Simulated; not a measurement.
**ZrRh under compression and expansion**

```yaml
crystal:
  lattice:
    - [3.28272, 0.00000, 0.00000]
    - [0.00000, 3.28272, 0.00000]
    - [0.00000, 0.00000, 3.28272]
  atoms:
    - { symbol: Zr, position: [0.50000, 0.50000, 0.50000] }
    - { symbol: Rh, position: [0.00000, 0.00000, 0.00000] }
```

Structure from Materials Project entry mp-2808 (possibly hypothetical), not relaxed further.

Spin polarisation is left out, and whether a magnetic state lies lower isn't shown here.

All numbers are computed: DFT, r2SCAN, all-electron LAPW, scalar-relativistic; DFT, r2SCAN, PAW with the program's default frozen-core files, scalar-relativistic.

For LAPW: a Γ-centred 12×12×12 k mesh, Fermi–Dirac smearing of 0.05 eV, basis error target 1 meV/atom, no spin polarisation. PAW takes a cutoff of 500 eV at this cell (files made with PBE, cores remade for this functional). The runs share mesh, smearing and spin set-up. Plane-wave (PAW) pressures include the program's estimate of the Pulay term.

The cell above is scaled evenly, with fractional coordinates and shape held.

Q: Estimate the equilibrium volume and bulk modulus that full-potential LAPW gives for this fixed shape.

A: V0 = 17.64 Å³/atom, B0 = 175 GPa, B0′ = 4.3, from a third-order Birch–Murnaghan fit to these pressures:
```csv
V/V(cell),V (Å³/atom),"P, LAPW (GPa)","P, PAW (GPa)","free energy over the lowest listed, PAW (meV/atom)"
0.9600,16.980,7.23,7.23,14.3
0.9800,17.334,3.17,3.17,2.9
1.0000,17.688,-0.47,-0.47,0.0
1.0200,18.042,-3.75,-3.75,4.7
1.0400,18.395,-6.70,-6.69,16.3
```

PAW's V0 lies 0.00 % from the all-electron value and its B0 0.0 %. Symmetry fixes shape and coordinates here, so this is the relaxed modulus.

Time and hardware: 10 timed runs behind this (inputs of 2 atoms) took 4.4 to 20 s of wall time each (median 14 s), on one thread (processor not recorded). The program was a development build.
